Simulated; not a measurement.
# B2O3: the band gap up the ladder of functionals

An exercise on one series of results from a longer session: the logs are not shown, and one member is left open.

The runs shown are made with an electronic-structure code. PAW datasets, plane waves. Spin-unpolarised throughout; all numbers are computed.

## The cell

The cell was relaxed beforehand with r2SCAN.

The symmetry is Cmc2_1 (No. 36, orthorhombic); a = 7.808 Å, b = 4.617 Å, c = 4.132 Å in the conventional setting, 7.45 Å³ an atom. Around B lie 4 O at 1.38–1.51 Å; around O lie 2 B at 1.38 Å; around O lie 3 B at 1.49–1.51 Å.

Coordinates:

```
CELL_PARAMETERS angstrom
3.90416 -2.30845 0.00000
3.90416 2.30845 0.00000
0.00000 0.00000 4.13202
ATOMIC_POSITIONS crystal
B 0.32418 0.00592 0.43220
B 0.67582 0.99408 0.93220
B 0.00592 0.32418 0.93220
B 0.99408 0.67582 0.43220
O 0.24535 0.75465 0.49971
O 0.75465 0.24535 0.99971
O 0.66049 0.92124 0.58165
O 0.33951 0.07876 0.08165
O 0.92124 0.66049 0.08165
O 0.07876 0.33951 0.58165
```

The first run:

Input file input.yaml:

```yaml
crystal:
  lattice:
    - [3.9041637623, -2.3084529919, 0.0]
    - [3.9041637623, 2.3084529919, 0.0]
    - [0.0, 0.0, 4.1320158243]
  atoms:
    - { symbol: B, position: [0.324182617, 0.0059230338, 0.43219705] }
    - { symbol: B, position: [0.675817383, 0.9940769662, 0.93219705] }
    - { symbol: B, position: [0.0059230338, 0.324182617, 0.93219705] }
    - { symbol: B, position: [0.9940769662, 0.675817383, 0.43219705] }
    - { symbol: O, position: [0.24534951, 0.75465049, 0.4997094877] }
    - { symbol: O, position: [0.75465049, 0.24534951, 0.9997094877] }
    - { symbol: O, position: [0.6604883038, 0.9212402812, 0.5816472111] }
    - { symbol: O, position: [0.3395116962, 0.0787597188, 0.0816472111] }
    - { symbol: O, position: [0.9212402812, 0.6604883038, 0.0816472111] }
    - { symbol: O, position: [0.0787597188, 0.3395116962, 0.5816472111] }
kpoints:
  mp_grid: { grid: [6, 6, 6] }
  band_path:
    path:
      - [[0.0, 0.0, 0.0], [0.5, 0.5, 2.057071641494e-34], [0.6625970629009, 0.3374029370991, 1.65712145702e-34]]
      - [[0.3374029370991, -0.3374029370991, -8.299311471388e-35], [0.0, 0.0, 0.0], [2.906562911395e-51, 3.173004771859e-51, -0.5], [0.3374029370991, -0.3374029370991, -0.5]]
      - [[0.6625970629009, 0.3374029370991, -0.5], [0.5, 0.5, -0.5], [0.5, 0.5, 2.057071641494e-34]]
      - [[0.0, 0.0, 0.0], [0.5, -2.973089788158e-17, 4.135951549408e-35], [0.5, -2.973089788158e-17, -0.5], [2.906562911395e-51, 3.173004771859e-51, -0.5], [0.5, 0.5, -0.5]]
    npoints: 10
hamiltonian:
  xc: pbe
scf:
  occupations: { method: fermi_dirac, width: 0.02 }
  n_extra_bands: 6
output:
  forces: true
  stress: true
  eigenvalues: true
  write_density: true
  write_potential: true
  elf: true
  volumetric_format: npy
```

Command:

```sh
$ dft run input.yaml --threads 4 --pin off --max-ram 7372MiB --backend cpu --events-out ev --progress --plain --runs-dir out
```

Steps of the session up to this table: PBE band path; r2SCAN; HSE06 at the same geometry; Single point with PBE0; Single point with LDA; Single point with DDH-PBE0; Single point with LC-ωPBE.

One table of the session follows, with a row left open; its other results are not shown here.

```
   level  gap (eV)
     PBE      8.65
  r2SCAN      9.36
   HSE06     10.63
    PBE0         ?
     LDA      8.37
DDH-PBE0     12.32
 LC-ωPBE     16.50
```

**Question.** Estimate the row for PBE0.

As computed: gap (eV): 11.40. In the column «gap (eV)» it lies between HSE06 (10.63) and DDH-PBE0 (12.32).

Meshes: PBE 6×6×6, r2SCAN 6×6×6, HSE06 6×6×6, PBE0 6×6×6, LDA 6×6×6, DDH-PBE0 6×6×6, LC-ωPBE 6×6×6.

In words: LDA gives the least gap, 8.37 eV, and LC-ωPBE the largest, 16.50 eV. Against HSE06, PBE is short by 1.98 eV, at 81 % of it, and r2SCAN 88 %. PBE0 lies 0.76 eV above HSE06, which differs from it by screening the long-range exchange.

To keep in mind: Warnings in the runs' records: stress exchange threshold loose, stress scf threshold loose.

Timing: 7 timed runs behind this (inputs of 10 atoms) took 4.1 s to 5.5 min of wall time each (median 1.9 min), on 4 threads of Intel Xeon at 2.7 GHz. For example: LDA single point, 4.1 s; PBE band structure, 8.6 s; r2SCAN single point, 8.6 s; LC-wPBE single point, 1.9 min; HSE06 single point, 4.3 min; PBE0 single point, 4.6 min. This isn't a like-for-like benchmark. The hosts were shared with other jobs. The program was a development build.
